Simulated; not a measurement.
Runs of the program on CaGe2Pd2. The structure is tetragonal, space group I4/mmm (No. 139). Conventional cell: a = 4.309 Å, b = 4.309 Å, c = 10.112 Å, α = 90.00°, β = 90.00°, γ = 90.00°. Pd (site symmetry -4m2) is surrounded by 4 Ge at 2.50 Å. Around Ge (site symmetry 4mm) lie 1 Ge at 2.50 Å and 4 Pd at 2.50 Å. Around Ca (site symmetry 4/mmm) lie 8 Ge at 3.29 Å and 8 Pd at 3.32 Å. The cell is a database's computed one.

```csv
level,pressure (GPa),relaxed volume (Å³/atom),largest force (eV/Å)
RPBE+D4,0.0,18.73,0.01
PBEsol+D4,0.0,(a),0.01
RPBE+D3(BJ),0.0,15.51,-
revPBE+D4,0.0,18.70,-
PBEsol+D3(BJ),0.0,17.65,0.01
revPBE+D3(BJ),0.0,(b),-
```

Alike in all rows: task relaxation of cell and atoms; potentials or basis built-in PAW; no spin polarisation; cell relaxed; k mesh 9 × 9 × 9; cutoff (eV) 420; smearing fermi-dirac 0.05 eV.

Question: Fill in the values left out.

Answer: (a) 18.05; (b) 18.13.

Caveats: the plane-wave basis is chosen anew once the cell has moved, so the energies of steps on either side of that aren't comparable; the PAW data sets come from PBE, with cores solved anew for the run's functional, which leaves a small shift of forces and pressure; the volume moved by over 15 % (some runs); pairwise dispersion overbinds metals, which lowers pressure and volume (some runs).

Timing: 6 timed runs behind this (inputs of 5 atoms) took 34 to 49 s of wall time each (median 41 s), on 2 threads of Intel Xeon Platinum 8175M (Skylake/Cascade Lake). For example: RPBE+D4 cell relaxation, 34 s; PBEsol+D4 cell relaxation, 41 s; revPBE+D3(BJ) cell relaxation, 41 s; RPBE+D3(BJ) cell relaxation, 49 s. Each time covers all that its run computed. The hosts were shared, and the program was a development build.
